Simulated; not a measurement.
# TaS2 (P6_3/mmc): a series of runs

The runs below take TaS2 through band structure, single point, equation of state, with BLYP, LDA.

All numbers are computed with an electronic-structure code; they aren't measurements. Logs are shortened: lines on timing, memory, paths and dates and some standing lists are left out, and cuts for length are marked.

## 1. The structure

Symmetry: P6_3/mmc, No. 194, hexagonal system. Conventional cell: a = 3.339 Å, b = 3.339 Å, c = 12.551 Å, α = 90.00°, β = 90.00°, γ = 120.00°. Around Ta (site symmetry -6m2) lie 6 S at 2.47 Å. Around S (site symmetry 3m) lie 3 Ta at 2.47 Å.

The cell is a database's computed one.

## 2. Band structure, BLYP

Input file input.yaml:

```yaml
crystal:
  lattice:
    - [3.3385202152, 0.0, 0.0]
    - [-1.6692601076, 2.8912433174, 0.0]
    - [0.0, 0.0, 12.55107349]
  atoms:
    - { symbol: Ta, position: [0.0, 0.0, 0.75] }
    - { symbol: Ta, position: [0.0, 0.0, 0.25] }
    - { symbol: S, position: [0.3333333333, 0.6666666667, 0.37346722] }
    - { symbol: S, position: [0.6666666667, 0.3333333333, 0.87346722] }
    - { symbol: S, position: [0.6666666667, 0.3333333333, 0.62653278] }
    - { symbol: S, position: [0.3333333333, 0.6666666667, 0.12653278] }
hamiltonian:
  xc: blyp
  pseudopotentials: { kind: paw }
kpoints:
  mp_grid: { grid: [9, 9, 3] }
  band_path:
    path:
      - [[0.0, 0.0, 0.0], [0.5, 0.0, 0.0], [0.3333333333, 0.3333333333, 0.0], [0.0, 0.0, 0.0], [0.0, 0.0, 0.5], [0.5, 0.0, 0.5], [0.3333333333, 0.3333333333, 0.5], [0.0, 0.0, 0.5]]
      - [[0.5, 0.0, 0.5], [0.5, 0.0, 0.0]]
      - [[0.3333333333, 0.3333333333, 0.0], [0.3333333333, 0.3333333333, 0.5]]
    npoints: 14
scf:
  occupations: { method: fermi_dirac, width: 0.05 }
  n_extra_bands: 15
output:
  forces: true
  stress: true
  eigenvalues: true
  fatbands: false
```

Potentials or basis: built-in PAW.

Started as:

```bash
$ dft run input.yaml --threads 2 --pin off --max-ram 5120MiB --backend cpu --events-out ev --progress --plain --runs-dir out
```

The log of the run:

```text
Warning: RAYON_NUM_THREADS=2 ignored (pool sized by the plan → 2); use --threads N
scf.n_extra_bands = 15 over 25 filled bands (N_el = 50.0): the run solves 40 bands
Engine: dft, aarch64-unknown-linux-gnu
Pseudopotentials: kind: paw
Pseudopotential: Ta, paw, valence charge 13, recommended cutoff 420 eV (normal), Ta.paw
Pseudopotential: S, paw, valence charge 6, recommended cutoff 420 eV (normal), S.paw
Functional definition: BLYP
  parameter beta = 0.0042
  parameter a = 0.04918
  parameter b = 0.132
  parameter c = 0.2533
  parameter d = 0.349
  exchange = b88_x(beta = beta)
  correlation = lyp_c(a = a, b = b, c = c, d = d)
Crystal: 6 atoms, lattice volume = 121.149 Å³
Basis set: ecut = 420 eV, 2393 PW (Γ), exchange–correlation on 48×48×180 points (8 copies of the dense FFT grid, shifted against one another)
Bands: 40, of which v1, the nominal top of the filled ones, is band 25 counted from 1 (24 counted from 0)
Symmetry: 24 space group operations
Space group: P63/mmc (ITA 194), of the structure as read, at distance tolerance 4.9e-5 Å
k-points: 24 of 243
Non-local potential: Ta, projectors of the file, l = 0: 3, l = 1: 2, l = 2: 2, l = 3: 1
Non-local potential: S, projectors of the file, l = 0: 2, l = 1: 2, l = 2: 2
PAW form: soft (Blöchl's): semilocal exchange-correlation on the pseudo side does not see the compensation charge
PAW frozen core: Ta, regenerated for the run's functional, and the local potential with it (the file was generated under x = pbe(κ = 0.804, μ = 0.2195149727645171), c = pbe(β = 0.06672455060314922))
PAW frozen core: S, regenerated for the run's functional, and the local potential with it (the file was generated under x = pbe(κ = 0.804, μ = 0.2195149727645171), c = pbe(β = 0.06672455060314922))
PAW one-centre angular grid: Ta, 590 points (default); XC on 64 Gauss nodes
PAW one-centre angular grid: S, 110 points (default); XC on 64 Gauss nodes
Initial density: superposition of atomic densities (neutral atoms: chi_scale 0, normalization atom), corrected by the library's trained network
Initial wavefunctions: pseudopotential atomic-orbital guess
Functional: x = b88, c = lyp
SCF iter   1: F=—  HF=-23544.930010 eV  |F-HF|=—  |Δ(HF+E_count)|=         —  Δρ=1.01e-2  dr2=1.87e-1  ethr=1.77e-3  ⟨swp⟩=5.9  Hψ=4369  notcnv=0  defer=81
preconditioner: auto → LDOS  [metal: Δε(μ)=0.102 eV  Ē_g=10.572 eV  σ=0.050 eV  W_gap=0.42  n_scr=26 (ndim 8)  ℏωp=19.7 eV  f_vac=0.022  D(μ)=4.47/eV (n_scr^D=40)  β→1.0]
SCF iter   2: F=—  HF=-23544.898111 eV  |F-HF|=—  |Δ(HF+E_count)|=   3.19e-2  Δρ=4.84e-3  dr2=3.05e-2  ethr=3.74e-4  ⟨swp⟩=2.0  Hψ=1750  notcnv=0  defer=149
SCF iter   3: F=—  HF=-23544.891446 eV  |F-HF|=—  |Δ(HF+E_count)|=   6.67e-3  Δρ=9.42e-4  dr2=1.23e-3  ethr=6.11e-5  ⟨swp⟩=2.0  Hψ=1347  notcnv=0  defer=149
SCF iter   4: F=—  HF=-23544.892232 eV  |F-HF|=—  |Δ(HF+E_count)|=   7.86e-4  Δρ=4.32e-4  dr2=4.51e-4  ethr=2.47e-6  ⟨swp⟩=2.0  Hψ=1218  notcnv=0  defer=149
SCF iter   5: F=—  HF=-23544.892295 eV  |F-HF|=—  |Δ(HF+E_count)|=   6.31e-5  Δρ=1.47e-4  dr2=1.92e-5  ethr=9.02e-7  ⟨swp⟩=2.0  Hψ=1121  notcnv=0  defer=149
SCF iter   6: F=—  HF=-23544.892202 eV  |F-HF|=—  |Δ(HF+E_count)|=   9.28e-5  Δρ=3.60e-5  dr2=8.84e-7  ethr=3.83e-8  ⟨swp⟩=2.0  Hψ=1253  notcnv=0  defer=149
SCF iter   7: F=-23544.892206 eV  HF=-23544.892206 eV  |F-HF|=1.02e-7  |Δ(HF+E_count)|=   3.58e-6  Δρ=6.84e-6  dr2=4.42e-8  ethr=2.00e-10  ⟨swp⟩=12.9  Hψ=5372  notcnv=0
SCF 1 converged in 7 iterations: F = -23544.892206 eV  dr2 = 4.42e-8
NSCF: frozen V_eff on 129 k-points
SCF converged after 7 iterations
Free energy (F): -23544.892206 eV
Harris-Foulkes:  -23544.892206 eV  (|F-HF|=1.02e-7)
Internal energy: -23544.854905 eV  (E = F + TS)
E sigma→0 (E₀):  -23544.873555 eV
Entropy (-TS):   -0.037301 eV (-6.217 meV/atom)
Fermi energy:    9.395958 eV
--- Per-component energies (eV) ---
  E_band       = -393.453970
  E_kinetic    = 1166.835230
  E_local      = -3120.482520  (includes V_loc(G=0)·N_el)
  E_nonlocal   = 145.007645
  E_hartree    = 1203.221389
  E_xc         = -817.155307
  E_vxc        = -744.227291  (∫ρ·V_xc dr)
  E_paw        = -19271.916508  (= ΣΔE_a)
  E_vpaw       = -247.022767  (= ΣTr[D̂ρ^β])
  E_aug_tail   = 0.000337  (compensation charges beyond the density's cutoff)
  E_ewald      = -2850.905669
  E_core_change = 0.540497  (= ΣΔE_core)
  E_smearing   = -0.037301  (= −TS)
  E_closure    = -0.000000  (closes the sum)
  Σ components = -23544.892206   (vs F -23544.892206, Δ=0.00e0)
--- Forces (eV/Å), atoms counted from 1 ---
  atom   1  Ta     0.00000000    -0.00000000     0.00000000
  atom   2  Ta     0.00000000     0.00000000     0.00000000
  atom   3  S      0.00000000     0.00000000     0.51084916
  atom   4  S      0.00000000    -0.00000000     0.51084916
  atom   5  S      0.00000000    -0.00000000    -0.51084916
  atom   6  S      0.00000000     0.00000000    -0.51084916
  max |Σ_I F_I| component: 9.25e-18 eV/Å
--- Stress (GPa, compression-positive) ---
        7.094277      -0.000000       0.000000
        0.000000       7.094277       0.000000
        0.000000       0.000000       6.651035
  P = ⅓ Tr σ = 6.9465 GPa (69.465 kbar)
--- Band table (eV; the first three rows and the last of 24) ---
  k-point 0: bands = ["-58.6753", "-58.6753", "-25.1896", "-25.1895", "-25.0919", "-25.0919", "-25.0919", "-25.0919", "-4.7363", "-4.5696", "-3.2610", "-2.9517", "3.4539", "4.3364", "6.8494", "6.8494", "6.8723", "6.8723", "7.0398", "7.9651", "7.9651", "7.9867", "7.9867", "8.9081", "10.1062", "10.9809", "12.5247", "12.5247", "12.6539", "12.6539", "12.6557", "12.6557", "12.7296", "12.7296", "14.1096", "14.4078", "17.5026", "17.7876", "18.3924", "19.6707"]
  k-point 1: bands = ["-58.6753", "-58.6753", "-25.1895", "-25.1895", "-25.0919", "-25.0919", "-25.0919", "-25.0919", "-4.6996", "-4.6170", "-3.1794", "-3.0256", "3.6358", "4.0641", "6.8550", "6.8550", "6.8665", "6.8665", "7.4688", "7.9706", "7.9706", "7.9814", "7.9814", "8.3347", "10.4730", "10.8546", "12.5407", "12.5407", "12.5888", "12.5888", "12.7073", "12.7073", "12.7277", "12.7277", "14.1889", "14.3384", "17.5457", "17.6897", "18.6614", "19.3038"]
  k-point 2: bands = ["-58.6737", "-58.6737", "-25.1830", "-25.1829", "-25.1267", "-25.1267", "-25.0999", "-25.0999", "-4.5696", "-4.4046", "-3.2055", "-2.9134", "3.6602", "4.5349", "6.3722", "6.4088", "6.7058", "6.9966", "7.0283", "7.4730", "7.6947", "7.7407", "8.0208", "8.9682", "10.0141", "10.5444", "12.3535", "12.5211", "12.5320", "12.6323", "12.6553", "12.7983", "12.8676", "13.0060", "14.9154", "15.2058", "18.2449", "18.4387", "18.4826", "18.9570"]
  k-point 23: bands = ["-58.6604", "-58.6604", "-25.3117", "-25.3117", "-25.2769", "-25.2769", "-25.1260", "-25.1260", "-2.7660", "-2.7660", "-2.5527", "-2.5527", "4.4331", "4.4331", "4.6855", "4.7834", "5.5179", "5.5179", "5.9566", "5.9566", "6.6050", "6.7874", "7.5920", "7.5920", "10.0472", "10.0472", "11.6579", "11.6710", "13.4575", "13.4575", "14.2514", "14.2514", "15.0996", "15.0996", "15.9499", "16.6595", "16.8745", "16.8745", "18.7963", "19.7924"]
```

Run time: 8.8 s. Hardware: 2 threads of Arm Neoverse V2, shared host; peak memory 0.53 GiB.

What came out:

| Property | Result |
| --- | --- |
| Free energy | -23544.8922 eV |
| Pressure | 6.9 GPa |
| Largest force | 0.511 eV/Å |
| Band gap on the k mesh | none (metal or under the smearing width) |

Forces on the atoms (eV/Å):
```
Ta   0.000  0.000  0.000
Ta   0.000  0.000  0.000
S    0.000  0.000  0.511
S    0.000  0.000  0.511
S    0.000  0.000 -0.511
S    0.000  0.000 -0.511
```

Stress tensor (GPa, compression positive):
```
7.09 0.00 0.00
0.00 7.09 0.00
0.00 0.00 6.65
```

Levels at the corners of the path, in eV from the Fermi level:
| point | band 20 | band 21 | band 22 | band 23 | band 24 | band 25 | band 26 | band 27 | band 28 | band 29 |
| --- | --- | --- | --- | --- | --- | --- | --- | --- | --- | --- |
| Γ | -1.43 | -1.43 | -1.41 | -1.41 | -0.49 | 0.71 | 1.58 | 3.13 | 3.13 | 3.26 |
| M | -2.94 | -2.03 | -1.42 | -1.26 | -1.09 | -0.33 | -0.07 | 3.45 | 3.49 | 3.84 |
| K | -3.37 | -2.89 | -2.52 | -1.82 | -1.82 | 0.64 | 0.64 | 2.25 | 2.28 | 4.26 |
| Γ | -1.43 | -1.43 | -1.41 | -1.41 | -0.49 | 0.71 | 1.58 | 3.13 | 3.13 | 3.26 |
| A | -1.51 | -1.42 | -1.42 | -1.42 | -1.42 | 1.30 | 1.30 | 3.17 | 3.17 | 3.17 |
| L | -2.99 | -1.60 | -1.60 | -1.34 | -1.34 | -0.15 | -0.15 | 3.47 | 3.47 | 3.84 |
| H | -3.47 | -2.70 | -2.70 | -1.80 | -1.80 | 0.65 | 0.65 | 2.27 | 2.27 | 4.02 |
| A | -1.51 | -1.42 | -1.42 | -1.42 | -1.42 | 1.30 | 1.30 | 3.17 | 3.17 | 3.17 |
| L | -2.99 | -1.60 | -1.60 | -1.34 | -1.34 | -0.15 | -0.15 | 3.47 | 3.47 | 3.84 |
| M | -2.94 | -2.03 | -1.42 | -1.26 | -1.09 | -0.33 | -0.07 | 3.45 | 3.49 | 3.84 |
| K | -3.37 | -2.89 | -2.52 | -1.82 | -1.82 | 0.64 | 0.64 | 2.25 | 2.28 | 4.26 |
| H | -3.47 | -2.70 | -2.70 | -1.80 | -1.80 | 0.65 | 0.65 | 2.27 | 2.27 | 4.02 |

Caveat: spin-orbit coupling is left out, which moves the levels of the heavy elements; this functional lacks dispersion, which binds the layers, so the pressure and a relaxed spacing across them are unreliable; the PAW data sets come from PBE, with cores solved anew for the run's functional, which leaves a small shift of forces and pressure.

## 3. Single point, LDA, 18.98 Å³/atom (volume scaled by 0.94)

Input file input.yaml:

```yaml
crystal:
  lattice:
    - [3.2703680265, 0.0, 0.0]
    - [-1.6351840132, 2.8322217906, 0.0]
    - [0.0, 0.0, 12.2948572403]
  atoms:
    - { symbol: Ta, position: [0.0, 0.0, 0.75] }
    - { symbol: Ta, position: [0.0, 0.0, 0.25] }
    - { symbol: S, position: [0.3333333333, 0.6666666667, 0.37346722] }
    - { symbol: S, position: [0.6666666667, 0.3333333333, 0.87346722] }
    - { symbol: S, position: [0.6666666667, 0.3333333333, 0.62653278] }
    - { symbol: S, position: [0.3333333333, 0.6666666667, 0.12653278] }
hamiltonian:
  xc: lda
  pseudopotentials: { kind: paw, xc_functional: lda, accuracy: standard }
kpoints:
  mp_grid: { grid: [9, 9, 3] }
scf:
  occupations: { method: fermi_dirac, width: 0.05 }
output:
  forces: true
  stress: true
  eigenvalues: true
```

Potentials or basis: JTH PAW LDA.

Started as:

```bash
$ dft run input.yaml --threads 2 --pin off --max-ram 5120MiB --backend cpu --events-out ev --progress --plain --runs-dir out
```

Run time: 11 s. Hardware: 2 threads of Arm Neoverse V2, shared host; peak memory 0.81 GiB.

It converged, with:

```yaml
Free_energy: -22766.3714 eV
Pressure: 2.7 GPa
Largest_force: 0.713 eV/Å
Band_gap_on_the_k_mesh: none (metal or under the smearing width)
```

## 4. Single point, LDA, 19.38 Å³/atom (volume scaled by 0.96)

input.yaml: that of step 3 with these lines changed.

```diff
@@ -2,5 +2,5 @@
   lattice:
-    - [3.2703680265, 0.0, 0.0]
-    - [-1.6351840132, 2.8322217906, 0.0]
-    - [0.0, 0.0, 12.2948572403]
+    - [3.293399546, 0.0, 0.0]
+    - [-1.646699773, 2.8521676717, 0.0]
+    - [0.0, 0.0, 12.3814435947]
   atoms:
@@ -23 +23,5 @@
   eigenvalues: true
+  write_density: true
+  write_potential: true
+  elf: true
+  volumetric_format: npy
```

Started as:

```bash
$ dft run input.yaml --threads 2 --pin off --max-ram 5120MiB --backend cpu --events-out ev --progress --plain --runs-dir out
```

Run time: 14 s. Hardware: 2 threads of Arm Neoverse V2, shared host; peak memory 0.82 GiB.

The run converged. Its results:

```yaml
Free_energy: -22766.3883 eV
Pressure: -0.4 GPa
Largest_force: 0.354 eV/Å
Band_gap_on_the_k_mesh: none (metal or under the smearing width)
```

## 5. Single point, LDA, 19.79 Å³/atom (volume scaled by 0.98)

input.yaml: that of step 4 with these lines changed.

```diff
@@ -2,5 +2,5 @@
   lattice:
-    - [3.293399546, 0.0, 0.0]
-    - [-1.646699773, 2.8521676717, 0.0]
-    - [0.0, 0.0, 12.3814435947]
+    - [3.3161133641, 0.0, 0.0]
+    - [-1.6580566821, 2.8718384152, 0.0]
+    - [0.0, 0.0, 12.4668355593]
   atoms:
@@ -23,5 +23 @@
   eigenvalues: true
-  write_density: true
-  write_potential: true
-  elf: true
-  volumetric_format: npy
```

Started as:

```bash
$ dft run input.yaml --threads 2 --pin off --max-ram 5120MiB --backend cpu --events-out ev --progress --plain --runs-dir out
```

It took 12 s on 2 threads of Arm Neoverse V2, shared host; peak memory 0.84 GiB.

Results (log left out):

```
Free energy            : -22766.3617 eV
Pressure               : -3.1 GPa
Largest force          : 0.022 eV/Å
Band gap on the k mesh : none (metal or under the smearing width)
```

## 6. Single point, LDA, 20.19 Å³/atom

input.yaml: that of step 5 with these lines changed.

```diff
@@ -2,5 +2,5 @@
   lattice:
-    - [3.3161133641, 0.0, 0.0]
-    - [-1.6580566821, 2.8718384152, 0.0]
-    - [0.0, 0.0, 12.4668355593]
+    - [3.3385202152, 0.0, 0.0]
+    - [-1.6692601076, 2.8912433174, 0.0]
+    - [0.0, 0.0, 12.55107349]
   atoms:
```

Potentials or basis: JTH PAW LDA.

Started as:

```bash
$ dft run input.yaml --threads 2 --pin off --max-ram 5120MiB --backend cpu --events-out ev --progress --plain --runs-dir out
```

Run time: 12 s. Hardware: 2 threads of Arm Neoverse V2, shared host; peak memory 0.85 GiB.

It converged, with:

```yaml
Free_energy: -22766.2960 eV
Pressure: -5.6 GPa
Largest_force: 0.286 eV/Å
Band_gap_on_the_k_mesh: none (metal or under the smearing width)
```

## 7. Single point, LDA, 20.60 Å³/atom (volume scaled by 1.02)

input.yaml: that of step 6 with these lines changed.

```diff
@@ -2,5 +2,5 @@
   lattice:
-    - [3.3385202152, 0.0, 0.0]
-    - [-1.6692601076, 2.8912433174, 0.0]
-    - [0.0, 0.0, 12.55107349]
+    - [3.3606302649, 0.0, 0.0]
+    - [-1.6803151325, 2.9103911822, 0.0]
+    - [0.0, 0.0, 12.6341956044]
   atoms:
```

Started as:

```bash
$ dft run input.yaml --threads 2 --pin off --max-ram 5120MiB --backend cpu --events-out ev --progress --plain --runs-dir out
```

Run time: 11 s. Hardware: 2 threads of Arm Neoverse V2, shared host; peak memory 0.86 GiB.

It converged, with:

| Quantity | Value |
| --- | --- |
| Free energy | -22766.1951 eV |
| Pressure | -7.7 GPa |
| Largest force | 0.571 eV/Å |
| Band gap on the k mesh | none (metal or under the smearing width) |

## 8. Single point, LDA, 21.00 Å³/atom (volume scaled by 1.04)

input.yaml: that of step 7 with these lines changed.

```diff
@@ -2,5 +2,5 @@
   lattice:
-    - [3.3606302649, 0.0, 0.0]
-    - [-1.6803151325, 2.9103911822, 0.0]
-    - [0.0, 0.0, 12.6341956044]
+    - [3.3824531509, 0.0, 0.0]
+    - [-1.6912265754, 2.9292903558, 0.0]
+    - [0.0, 0.0, 12.7162381344]
   atoms:
```

Started as:

```bash
$ dft run input.yaml --threads 2 --pin off --max-ram 5120MiB --backend cpu --events-out ev --progress --plain --runs-dir out
```

It took 11 s on 2 threads of Arm Neoverse V2, shared host; peak memory 0.89 GiB.

It converged, with:

```yaml
Free_energy: -22766.0629 eV
Pressure: -9.7 GPa
Largest_force: 0.835 eV/Å
Band_gap_on_the_k_mesh: none (metal or under the smearing width)
```

## 9. Single point, LDA, 21.40 Å³/atom (volume scaled by 1.06)

input.yaml: that of step 8 with these lines changed.

```diff
@@ -2,5 +2,5 @@
   lattice:
-    - [3.3824531509, 0.0, 0.0]
-    - [-1.6912265754, 2.9292903558, 0.0]
-    - [0.0, 0.0, 12.7162381344]
+    - [3.4039980193, 0.0, 0.0]
+    - [-1.7019990097, 2.9479487592, 0.0]
+    - [0.0, 0.0, 12.7972354656]
   atoms:
@@ -23 +23,5 @@
   eigenvalues: true
+  write_density: true
+  write_potential: true
+  elf: true
+  volumetric_format: npy
```

Potentials or basis: JTH PAW LDA.

Started as:

```bash
$ dft run input.yaml --threads 2 --pin off --max-ram 5120MiB --backend cpu --events-out ev --progress --plain --runs-dir out
```

It took 15 s on 2 threads of Arm Neoverse V2, shared host; peak memory 0.88 GiB.

Results (log left out):

```yaml
Free_energy: -22765.9024 eV
Pressure: -11.5 GPa
Largest_force: 1.079 eV/Å
Band_gap_on_the_k_mesh: none (metal or under the smearing width)
```

Caveat: forces of over 1 eV/Å show positions far from the minimum, so gaps and moduli don't describe the material at rest.

## 10. Equation of state, LDA

Potentials or basis: JTH PAW LDA.

No new run: the results of the series are fitted here.

What came out:

- Equilibrium volume: 19.33 Å³/atom
- Bulk modulus at fixed shape and positions: 140 GPa
- Pressure derivative of the bulk modulus: 4.3

Energy against volume, from the lowest point:
| volume (Å³/atom) | energy (meV/atom) |
| --- | --- |
| 18.980 | 2.83 |
| 19.384 | 0.00 |
| 19.788 | 4.44 |
| 20.191 | 15.40 |
| 20.595 | 32.20 |
| 20.999 | 54.25 |
| 21.403 | 80.99 |

Caveat: the cell was scaled at fixed shape and fractional positions, which overstates the stiffness of a crystal with free parameters, most of all of layers and chains.
